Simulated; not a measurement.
RbLiS, settings compared

Input:

```yaml
crystal:
  lattice:
    - [4.391883, 0.0, 0.0]
    - [0.0, 4.391883, 0.0]
    - [0.0, 0.0, 7.20233]
  atoms:
    - { symbol: Li, position: [0.0, 0.0, 0.0] }
    - { symbol: Li, position: [0.5, 0.5, 0.0] }
    - { symbol: S, position: [0.0, 0.5, 0.1798] }
    - { symbol: S, position: [0.5, 0.0, 0.8202] }
    - { symbol: Rb, position: [0.0, 0.5, 0.6576] }
    - { symbol: Rb, position: [0.5, 0.0, 0.3424] }
  symmetry: { tolerance: 0.0003 }
kpoints:
  mp_grid: { grid: [4, 4, 3], shift: [0, 0, 0] }
magnetization:
  spin_polarized: false
scf:
  occupations: { method: fermi_dirac }
hamiltonian:
  pseudopotentials: { kind: paw }
  xc: pbesol
basis:
  ecutwfc: 420
output:
  forces: true
  stress: true
  eigenvalues: true
```

Launch command:

```bash
dft run input.yaml --threads 1 --pin off --max-ram 2560MiB --backend cpu --events-out ev --progress --plain --runs-dir out
```

Origin of the cell: a database entry, scaled a little.

The smearing width isn't typed, so it takes its default of 0.1 eV.

Output of this run (shortened):

```
SCF iter   1: F=—  HF=-8617.118476 eV  Δρ=3.29e-3  dr2=2.80e-2
SCF iter   2: F=—  HF=-8617.109024 eV  Δρ=1.27e-3  dr2=3.95e-3
SCF iter   3: F=—  HF=-8617.108275 eV  Δρ=3.73e-4  dr2=1.66e-4
SCF iter   4: F=—  HF=-8617.108335 eV  Δρ=1.14e-4  dr2=4.42e-5
SCF iter   5: F=—  HF=-8617.108501 eV  Δρ=2.69e-5  dr2=1.57e-6
SCF iter   6: F=—  HF=-8617.108503 eV  Δρ=8.35e-6  dr2=1.32e-7
SCF iter   7: F=-8617.108504 eV  HF=-8617.108504 eV  Δρ=2.20e-6  dr2=1.05e-8
SCF 1 converged in 7 iterations: F = -8617.108504 eV  dr2 = 1.05e-8
SCF converged after 7 iterations
Free energy (F): -8617.108504 eV
Harris-Foulkes:  -8617.108504 eV  (|F-HF|=1.11e-8)
Internal energy: -8617.108503 eV  (E = F + TS)
E sigma→0 (E₀):  -8617.108504 eV
Entropy (-TS):   -0.000000 eV (-0.000 meV/atom)
Fermi energy:    5.683962 eV
--- Per-component energies (eV) ---
  E_band       = -304.926989
  E_kinetic    = 645.457474
  E_local      = -1440.817672  (includes V_loc(G=0)·N_el)
  E_nonlocal   = 340.006169
  E_hartree    = 369.342437
  E_xc         = -474.856780
  E_vxc        = -478.704415  (∫ρ·V_xc dr)
  E_paw        = -6346.054207  (= ΣΔE_a)
  E_vpaw       = -109.554453  (= ΣTr[D̂ρ^β])
  E_aug_tail   = 0.000031  (compensation charges beyond the density's cutoff)
  E_ewald      = -1710.557195
  E_core_change = 0.371240  (= ΣΔE_core)
  E_smearing   = -0.000000  (= −TS)
  Σ components = -8617.108504   (vs F -8617.108504, Δ=0.00e0)
--- Forces (eV/Å), atoms counted from 1 ---
  atom   1  Li     0.000000     0.000000    -0.000000
  atom   2  Li     0.000000     0.000000     0.000000
  atom   3  S      0.000000     0.000000    -0.096458
  atom   4  S      0.000000     0.000000     0.096458
  atom   5  Rb     0.000000     0.000000     0.049833
  atom   6  Rb     0.000000     0.000000    -0.049833
  max |Σ_I F_I| component: 4.86e-17 eV/Å
--- Stress (GPa, compression-positive) ---
       -0.557294       0.000000       0.000000
        0.000000      -0.557294       0.000000
        0.000000       0.000000      -0.370261
  P = ⅓ Tr σ = -0.4949 GPa (-4.949 kbar)
```

The same input was run again with these changes:

1. `scf.initial_density.chi_scale` default → 0.3; `hamiltonian.dispersion` default → d3bj
2. `accuracy` default → low
3. `hamiltonian.dispersion` default → d3bjatm

```csv
run,end,SCF iterations,P (GPa),max force component (eV/Å),gap on mesh (eV),moment (μB),ΔE(σ→0) (meV/atom)
base,converged,7,-0.49,0.096,2.85,–,0
1,converged,10,-2.33,0.102,2.85,–,–
2,converged,7,-0.49,0.096,2.85,–,0.00
3,converged,7,-2.13,0.102,2.85,–,–
```

Energies are compared only where functional, datasets, charge and starting cell are the same.

Time of the base run: 1.6 s of wall time on 1 CPU thread(s) of a shared host, from the program's own first density.
